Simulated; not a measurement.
**Stiffness of InP from strained cells**

```yaml
crystal:
  lattice:
    - [0.00000, 2.93050, 2.93050]
    - [2.93050, 0.00000, 2.93050]
    - [2.93050, 2.93050, 0.00000]
  atoms:
    - { symbol: In, position: [0.00000, 0.00000, 0.00000] }
    - { symbol: P, position: [0.75000, 0.75000, 0.75000] }
```

Atoms are numbered in the order listed.

The cell is COD entry 1010146, as deposited and not checked against the literature; nothing was relaxed. It is an old determination, and later ones may differ.

Spin–orbit coupling is left out, though it moves levels of the heavy atoms by tenths of an eV or more.

All numbers below come from DFT, PBE, all-electron LAPW, scalar-relativistic.

The runs use a Γ-centred 11×11×11 k mesh, Fermi–Dirac smearing of 0.03 eV, basis error target 0.25 meV/atom, no spin polarisation.

The unstrained cell is at 3.34 GPa. Large strains and very small stresses are left out. Each strain is applied once, with fractional coordinates held (clamped ions), and σ below is the change of stress, positive in tension. One finite strain gives stress–strain coefficients at this pressure with an error of the order of the strain times third-order constants, a few per cent for each per cent of strain.

Task: With z strained by +3 % at fixed volume, the run gives σzz − σxx = 1.93 GPa and εzz − εxx = 0.0447. Which stiffness follows?

Result: C11 − C12 = (σzz − σxx)/(εzz − εxx) = 43 GPa.

Task: Estimate the stiffness probed by this change, and the stress that it gives: equal xy, yz and zx engineering shear strains of -1.5 %.

Result: σxy = -1.13 GPa and γxy = 2εxy = -0.0150, so C44 (clamped ions) = σxy/γxy = 75 GPa.

Time and hardware: 3 timed runs behind this (inputs of 2 atoms) needed 30 to 60 s of wall time each, on one thread of Arm Neoverse V2 (where recorded). Launch command: `dft run input.yaml --threads 1 --pin off --max-ram 2048MiB --backend cpu --events-out ev --progress --plain --runs-dir out`. Some hosts were shared with other jobs. The program was a development build.
